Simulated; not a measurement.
# CuO (P1): further runs, part 3 of 3

The steps go on from the part before.

### Step 5. Relaxation of cell and atoms, BLYP+D3(BJ)

File input.yaml:

```yaml
crystal:
  lattice:
    - [2.34185, -1.7113, 0.0]
    - [-1.49182, -1.7113, -5.05787]
    - [2.34185, 5.1339, 0.0]
  atoms:
    - { symbol: Cu, position: [0.32132716, 0.95657656, 0.29054178] }
    - { symbol: Cu, position: [0.67867284, 0.04342344, 0.70945822] }
    - { symbol: Cu, position: [0.3225567, 0.52186451, 0.68364633] }
    - { symbol: Cu, position: [0.6774433, 0.47813549, 0.31635367] }
    - { symbol: O, position: [0.41767164, 0.70732048, 0.00989985] }
    - { symbol: O, position: [0.41392836, 0.79267952, 0.65850015] }
    - { symbol: O, position: [0.22493959, 0.34816805, 0.07342398] }
    - { symbol: O, position: [0.94346041, 0.15183195, 0.25817602] }
hamiltonian:
  xc: blyp
  pseudopotentials: { kind: paw }
  dispersion: d3bj
kpoints:
  mp_grid: { grid: [9, 5, 5] }
scf:
  occupations: { method: fermi_dirac, width: 0.05 }
output:
  forces: true
  stress: true
  eigenvalues: true
relax:
  f_tol: 0.01
  max_steps: 40
  cell: { stress_tol: 0.05 }
```

Potentials or basis: built-in PAW.

Launch:

```sh
> dft run input.yaml --threads 4 --pin off --max-ram 11264MiB --backend cpu --events-out ev --progress --plain --runs-dir out
```

What it wrote:

```text
Warning: RAYON_NUM_THREADS=4 ignored (pool sized by the plan → 4); use --threads N
Engine: dft, x86_64-unknown-linux-gnu
Pseudopotentials: kind: paw
Pseudopotential: Cu, paw, valence charge 19, recommended cutoff 420 eV (normal), Cu.paw
Pseudopotential: O, paw, valence charge 6, recommended cutoff 420 eV (normal), O.paw
Functional definition: BLYP
  parameter beta = 0.0042
  parameter a = 0.04918
  parameter b = 0.132
  parameter c = 0.2533
  parameter d = 0.349
  exchange = b88_x(beta = beta)
  correlation = lyp_c(a = a, b = b, c = c, d = d)
Crystal: 8 atoms, lattice volume = 81.080 Å³
Basis set: ecut = 420 eV, 1587 PW (Γ), exchange–correlation on 40×80×80 points (8 copies of the dense FFT grid, shifted against one another)
Bands: 60, of which v1, the nominal top of the filled ones, is band 50 counted from 1 (49 counted from 0)
Symmetry: 1 space group operations
Space group: P1 (ITA 1), of the structure as read, at distance tolerance 4.3e-5 Å
k-points: 113 of 225 (time reversal used)
Non-local potential: Cu, projectors of the file, l = 0: 3, l = 1: 2, l = 2: 3, l = 3: 1
Non-local potential: O, projectors of the file, l = 0: 2, l = 1: 2, l = 2: 1
PAW form: soft (Blöchl's): semilocal exchange-correlation on the pseudo side does not see the compensation charge
PAW frozen core: Cu, regenerated for the run's functional, and the local potential with it (the file was generated under x = pbe(κ = 0.804, μ = 0.2195149727645171), c = pbe(β = 0.06672455060314922))
PAW frozen core: O, regenerated for the run's functional, and the local potential with it (the file was generated under x = pbe(κ = 0.804, μ = 0.2195149727645171), c = pbe(β = 0.06672455060314922))
PAW one-centre angular grid: Cu, 590 points (default); XC on 64 Gauss nodes
PAW one-centre angular grid: O, 110 points (default); XC on 64 Gauss nodes
Initial density: superposition of atomic densities (neutral atoms: chi_scale 0, normalization atom), corrected by the library's trained network
Initial wavefunctions: pseudopotential atomic-orbital guess
Functional: x = b88, c = lyp
SCF iter   1: F=—  HF=-28802.365372 eV  |F-HF|=—  |Δ(HF+E_count)|=         —  Δρ=2.93e-2  dr2=5.05e-1  ethr=1.77e-3  ⟨swp⟩=5.8  Hψ=25022  notcnv=0  defer=9
preconditioner: auto → LDOS  [metal: Δε(μ)=0.007 eV  Ē_g=11.208 eV  σ=0.050 eV  W_gap=0.03  n_scr=34 (ndim 8)  ℏωp=34.0 eV  f_vac=0.027  D(μ)=4.73/eV (n_scr^D=48)  β→1.0]
SCF iter   2: F=—  HF=-28802.309787 eV  |F-HF|=—  |Δ(HF+E_count)|=   5.56e-2  Δρ=2.05e-2  dr2=1.95e-1  ethr=5.05e-4  ⟨swp⟩=2.0  Hψ=12471  notcnv=0  defer=302
SCF iter   3: F=—  HF=-28802.282473 eV  |F-HF|=—  |Δ(HF+E_count)|=   2.73e-2  Δρ=1.26e-2  dr2=8.13e-2  ethr=1.95e-4  ⟨swp⟩=2.2  Hψ=12927  notcnv=0  defer=302
[... 554 lines left out ...]
basis re-selected at this cell: Δ(F+E_penalty+E_count) = -1.772e-4 eV, ΔP = +0.001 GPa vs the last step (what re-selecting the basis moved, of the pressure what is left beyond the Pulay correction that the steps carried, after the strain that the cell walked since its last selection, with what the two solves' SCF thresholds leave and, on support functions, any second-order correction that the steps lacked; it is no measure of the basis error at this ecutwfc). This SCF's stress stands 3.29e-2 GPa from its target on what of the cell is left free (relax.cell.stress_tol is 5.00e-2 GPa) and its largest allowed force component is 4.81e-4 eV/Å (relax.f_tol is 1.00e-2 eV/Å): within both
SCF converged after 7 iterations
Free energy (F): -28813.593228 eV
Harris-Foulkes:  -28813.593228 eV  (|F-HF|=2.18e-11)
Internal energy: -28813.555174 eV  (E = F + TS)
E sigma→0 (E₀):  -28813.574201 eV
Entropy (-TS):   -0.038054 eV (-4.757 meV/atom)
Fermi energy:    11.319278 eV
--- Per-component energies (eV) ---
  E_band       = -1788.511447
  E_kinetic    = 1887.891488
  E_local      = -20044.833033  (includes V_loc(G=0)·N_el)
  E_nonlocal   = 1729.087348
  E_hartree    = 8691.061085
  E_xc         = -641.132054
  E_vxc        = -820.327626  (∫ρ·V_xc dr)
  E_paw        = -7327.015071  (= ΣΔE_a)
  E_vpaw       = -1922.463114  (= ΣTr[D̂ρ^β])
  E_aug_tail   = 0.011006  (compensation charges beyond the density's cutoff)
  E_ewald      = -13104.013643
  E_disp       = -4.625194  (pairwise vdW)
  E_core_change = 0.012895  (= ΣΔE_core)
  E_smearing   = -0.038054  (= −TS)
  E_closure    = -0.000000  (closes the sum)
  Σ components = -28813.593228   (vs F -28813.593228, Δ=0.00e0)
--- Forces (eV/Å), atoms counted from 1 ---
  atom   1  Cu     0.00001633    -0.00000305     0.00007835
  atom   2  Cu     0.00004052    -0.00003277    -0.00017836
  atom   3  Cu     0.00010216     0.00032729     0.00014079
  atom   4  Cu    -0.00015743    -0.00013242    -0.00007896
  atom   5  O     -0.00013402     0.00048089     0.00030188
  atom   6  O     -0.00016354    -0.00009795     0.00006256
  atom   7  O      0.00016686    -0.00016464    -0.00024125
  atom   8  O      0.00012910    -0.00037723    -0.00008500
  max |Σ_I F_I| component: 1.15e-7 eV/Å
--- Stress (GPa, compression-positive) ---
       -0.022347       0.000569      -0.008711
        0.000569       0.030552      -0.008737
       -0.008711      -0.008737      -0.002016
  P = ⅓ Tr σ = 0.0021 GPa (0.021 kbar)
--- Band table (eV; the first three rows and the last of 113) ---
  k-point 0: bands = ["-101.3211", "-101.3151", "-101.3095", "-100.5370", "-59.0441", "-59.0213", "-58.9866", "-58.9701", "-58.9373", "-58.8409", "-58.5439", "-58.3123", "-58.2997", "-58.2195", "-57.9978", "-57.8105", "-8.2869", "-7.1301", "-7.0840", "-6.8276", "3.3829", "4.5727", "5.1059", "5.8624", "6.0182", "6.0334", "6.6258", "6.7394", "7.5953", "8.0367", "8.0917", "8.4003", "8.4526", "8.4881", "8.6174", "8.6457", "8.6931", "8.7653", "8.7846", "8.8370", "8.9256", "8.9967", "9.1465", "9.1819", "9.4935", "9.6132", "9.8095", "9.8307", "10.9762", "11.8529", "11.9500", "11.9766", "13.4958", "15.5369", "17.8385", "18.6313", "19.6892", "19.7068", "19.9623", "24.3234"]
  k-point 1: bands = ["-101.3211", "-101.3151", "-101.3096", "-100.5370", "-59.0422", "-59.0229", "-58.9862", "-58.9708", "-58.9373", "-58.8409", "-58.5437", "-58.3120", "-58.3000", "-58.2195", "-57.9979", "-57.8105", "-8.2073", "-7.2849", "-7.0071", "-6.8557", "3.5593", "4.8054", "5.0008", "5.8378", "5.9375", "6.0875", "6.5347", "6.9015", "7.2540", "7.7904", "8.0767", "8.1206", "8.2134", "8.5613", "8.6544", "8.6920", "8.7418", "8.8226", "8.8447", "8.8955", "9.0204", "9.0546", "9.2797", "9.4086", "9.5886", "9.6504", "9.7421", "9.9478", "10.7263", "11.5926", "11.7795", "11.9190", "13.8884", "15.6775", "17.7482", "18.7541", "19.1880", "20.1104", "20.8491", "23.7639"]
  k-point 2: bands = ["-101.3210", "-101.3151", "-101.3096", "-100.5370", "-59.0380", "-59.0265", "-58.9856", "-58.9721", "-58.9373", "-58.8409", "-58.5435", "-58.3115", "-58.3005", "-58.2195", "-57.9982", "-57.8105", "-8.0215", "-7.5142", "-6.9611", "-6.9005", "3.9741", "4.7346", "5.4502", "5.6887", "5.8840", "5.9107", "6.4117", "6.8453", "7.2345", "7.4300", "7.6542", "7.8113", "8.3565", "8.6624", "8.6961", "8.7325", "8.7922", "8.8287", "8.9591", "9.0449", "9.1375", "9.2193", "9.3819", "9.4363", "9.5706", "9.5945", "9.8380", "10.0327", "10.5983", "11.1945", "11.4736", "11.8189", "14.8200", "15.5708", "17.5505", "18.1465", "19.9813", "21.2483", "21.5762", "23.0804"]
  k-point 112: bands = ["-101.3207", "-101.3146", "-101.3092", "-100.5366", "-59.0427", "-59.0253", "-58.9858", "-58.9708", "-58.9451", "-58.8413", "-58.5431", "-58.3171", "-58.3052", "-58.2192", "-57.9974", "-57.8178", "-7.5589", "-7.0532", "-6.8403", "-6.6596", "4.3487", "4.7955", "5.1384", "5.3597", "5.5912", "5.8865", "6.0141", "6.2864", "6.6162", "6.8974", "6.9919", "7.4255", "8.2657", "8.5449", "8.5869", "8.7167", "8.8479", "8.8562", "9.1527", "9.1667", "9.2764", "9.4481", "9.4687", "9.6568", "9.8008", "9.9218", "10.3233", "10.3977", "10.7146", "10.8574", "11.3069", "11.7057", "15.8442", "16.3129", "17.2829", "18.6420", "18.8695", "19.9575", "20.4706", "22.3838"]
--- Relaxed structure (29 steps of the walk, 26 accepted, 6 SCFs on fresh bases) ---
  F+E_penalty+E_count = -28813.59322826 eV   max|allowed force component| = 4.809e-4 eV/Å   (the final SCF, on the basis selected at the relaxed cell)
  cell:  # Å, volume = 86.0331 Å³
    - [2.0867236455333344, -2.1213097424590943, 0.19544116783029095]
    - [-1.557897648110579, -1.856499667553716, -5.482248026577864]
    - [1.749225423048594, 5.9020755416845985, 0.09286417115991016]
  atoms:
    - { symbol: Cu, position: [0.25000146448050875, 1.0000023877845992, 0.2500007900840433] }
    - { symbol: Cu, position: [0.7499969419488917, -2.84745275332815e-6, 0.7499987444784529] }
    - { symbol: Cu, position: [0.25000125887034785, 0.500001171138542, 0.749999690018084] }
    - { symbol: Cu, position: [0.7499999738896611, 0.4999994440788175, 0.25000012767495927] }
    - { symbol: O, position: [0.6354796916893686, 0.7634136571106127, 0.1316992113145347] }
    - { symbol: O, position: [0.43339051121083993, 0.6705157554583657, 0.584999123255532] }
    - { symbol: O, position: [0.06660669227048825, 0.3294802362010432, -0.08499935180988824] }
    - { symbol: O, position: [0.8645234656398947, 0.23659019568077141, 0.36830166498428174] }
```

Run time: 5.3 min. Hardware: 4 threads of Intel Xeon 6975P-C (Granite Rapids), shared host; peak memory 0.78 GiB.

What came out:

- Free energy: -28813.5932 eV
- Relaxed volume: 10.75 Å³/atom
- Relaxed cell: a = 2.982 Å, b = 5.994 Å, c = 6.157 Å, α = 112.62°, β = 118.83°, γ = 91.23°
- Space group after relaxing (to 0.05 Å): C2/m (No. 12)
- Energy gained by relaxing: 1416.5 meV/atom
- Ionic steps: 32
- Pressure after relaxing: 0.0 GPa
- Band gap on the k mesh: none (metal or under the smearing width)

Step by step:
```tsv
step	energy change (eV)	largest force (eV/Å)	volume (Å³)
1	0.0000	16.4668	81.08
2	-3.6063	8.1759	87.49
3	-6.4019	2.1030	90.38
4	-7.5765	1.5761	90.83
5	-8.5264	1.3816	90.94
6	-9.4276	1.6425	89.72
7	-10.1798	1.3299	88.31
8	-10.9297	0.9083	83.33
9	-11.1167	0.1268	84.24
10	-11.1267	0.0335	83.91
11	-11.1271	0.0141	83.96
12	-11.1271	0.0049	83.96
13	-11.1807	0.0066	83.96
14	-11.2092	0.1156	83.68
15	-11.2189	0.1011	84.74
16	-11.2340	0.0712	84.98
17	-11.2400	0.0368	85.19
18	-11.2403	0.0031	85.19
19	-11.2892	0.0068	85.19
20	-11.3091	0.0200	85.49
21	-11.3111	0.0118	85.94
22	-11.3117	0.0016	85.85
23	-11.3243	0.0018	85.85
24	-11.3282	0.0049	85.98
25	-11.3283	0.0025	85.99
26	-11.3283	0.0005	86.00
27	-11.3307	0.0006	86.00
28	-11.3314	0.0085	86.01
29	-11.3317	0.0085	86.01
30	-11.3317	0.0234	86.05
31	-11.3318	0.0005	86.03
32	-11.3319	0.0006	86.03
```

Final structure:
```
Cu O
1.0
     2.08672   -2.12131    0.19544
    -1.55790   -1.85650   -5.48225
     1.74923    5.90208    0.09286
Cu O
4 4
Direct
  0.25000 0.00000 0.25000
  0.75000 0.00000 0.75000
  0.25000 0.50000 0.75000
  0.75000 0.50000 0.25000
  0.63548 0.76341 0.13170
  0.43339 0.67052 0.58500
  0.06661 0.32948 0.91500
  0.86452 0.23659 0.36830
```

Levels at points of the mesh, in eV from the Fermi level:
```csv
k point,band 46,band 47,band 48,band 49,band 50,band 51,band 52,band 53,band 54,band 55
"(0.00, 0.00, 0.00)",-1.71,-1.51,-1.49,-0.34,0.53,0.63,0.66,2.18,4.22,6.52
```

Caveat: the plane-wave basis is chosen anew once the cell has moved, so the energies of steps on either side of that aren't comparable; the pressure holds a Pulay correction of +0.8 GPa for the finite cutoff; the run has no spin polarisation; semilocal functionals often make such compounds metallic where correlation or magnetic order opens a gap, which also shifts bond lengths; pairwise dispersion overbinds metals, which lowers pressure and volume; the PAW data sets come from PBE, with cores solved anew for the run's functional, which leaves a small shift of forces and pressure. With open d or f shells a metallic result of BLYP can be an artefact of self-interaction; +U or a hybrid may open a gap.

### Step 6. Single point, PBE

input.yaml, as its differences from that of step 5:

```diff
@@ -15,7 +15,6 @@
 hamiltonian:
-  xc: blyp
+  xc: pbe
   pseudopotentials: { kind: paw }
-  dispersion: d3bj
 kpoints:
-  mp_grid: { grid: [9, 5, 5] }
+  mp_grid: { grid: [5, 3, 3] }
 scf:
@@ -26,5 +25,5 @@
   eigenvalues: true
-relax:
-  f_tol: 0.01
-  max_steps: 40
-  cell: { stress_tol: 0.05 }
+  write_density: true
+  write_potential: true
+  elf: true
+  volumetric_format: npy
```

Potentials or basis: built-in PAW.

Launch:

```sh
> dft run input.yaml --threads 4 --pin off --max-ram 11264MiB --backend cpu --events-out ev --progress --plain --runs-dir out
```

Run time: 2.8 s. Hardware: 4 threads of Intel Xeon 6975P-C (Granite Rapids), shared host; peak memory 0.47 GiB.

The run converged. Its results:

```
Free energy            : -28753.4330 eV
Pressure               : 55.8 GPa
Largest force          : 16.314 eV/Å
Band gap on the k mesh : none (metal or under the smearing width)
```

Forces in eV/Å, atoms in the order of the input:
```
Cu    3.464  -0.625   2.639
Cu    5.377  -5.327 -14.452
Cu    0.498   2.280   8.416
Cu    5.130  -0.093  -3.002
O     1.977   2.080   0.712
O    -5.704   1.540   6.500
O    -6.861  -1.689   2.610
O    -3.882   1.834  -3.422
```

Stress tensor (GPa, compression positive):
```
47.66  3.11 -2.55
 3.11 40.41 21.40
-2.55 21.40 79.47
```

Levels at points of the mesh, in eV from the Fermi level:
```csv
k point,band 46,band 47,band 48,band 49,band 50,band 51,band 52,band 53,band 54,band 55
"(0.00, 0.00, 0.00)",-0.77,-0.58,-0.39,-0.28,0.02,0.22,0.37,0.65,4.17,4.60
```

Caveat: the k mesh is coarse (spacing up to 0.45 Å⁻¹), so the values aren't converged; the pressure on the cell as given is tens of GPa; the pressure holds a Pulay correction of +0.7 GPa for the finite cutoff; the run has no spin polarisation; semilocal functionals often make such compounds metallic where correlation or magnetic order opens a gap, which also shifts bond lengths; forces of over 1 eV/Å show positions far from the minimum, so gaps and moduli don't describe the material at rest. With open d or f shells a metallic result of PBE can be an artefact of self-interaction; +U or a hybrid may open a gap.

### Step 7. Summary

| task | level | U | cell | k mesh | cutoff (eV) | hubbard projectors | double counting | mesh quality | gap on the mesh (eV) | pressure (GPa) | relaxed volume (Å³/atom) | largest force (eV/Å) |
| --- | --- | --- | --- | --- | --- | --- | --- | --- | --- | --- | --- | --- |
| single point | PBE | - | as given | 9 × 5 × 5 | 250 | - | - | not flagged | none | 59.2 | - | 16.09 |
| single point | PBE | - | as given | 13 × 7 × 7 | 420 | - | - | not flagged | none | 55.8 | - | 16.29 |
| relaxation of cell and atoms | PBEsol+U | Cu d U = 4.5 eV | relaxed | 9 × 5 × 5 | 420 | ortho-atomic (the default) | fll (the default) | not flagged | none | 0.0 | 11.39 | - |
| relaxation of cell and atoms | BLYP+D3(BJ) | - | relaxed | 9 × 5 × 5 | 420 | - | - | not flagged | none | 0.0 | 10.75 | - |
| single point | PBE | - | as given | 5 × 3 × 3 | 420 | - | - | coarse | none | 55.8 | - | 16.31 |

Alike in all rows: potentials or basis built-in PAW; no spin polarisation; smearing fermi-dirac 0.05 eV.

Caveats: some runs use coarse meshes; the run has no spin polarisation; semilocal functionals often make such compounds metallic where correlation or magnetic order opens a gap, which also shifts bond lengths (some runs); the pressure on the cell as given is tens of GPa (some runs); forces of over 1 eV/Å show positions far from the minimum, so gaps and moduli don't describe the material at rest (some runs); the plane-wave basis is chosen anew once the cell has moved, so the energies of steps on either side of that aren't comparable (some runs); the PAW data sets come from PBE, with cores solved anew for the run's functional, which leaves a small shift of forces and pressure (some runs); the pressure holds a Pulay correction of +196.0 GPa for the finite cutoff (some runs).

Absolute energies hang on the potentials; compare differences alone.
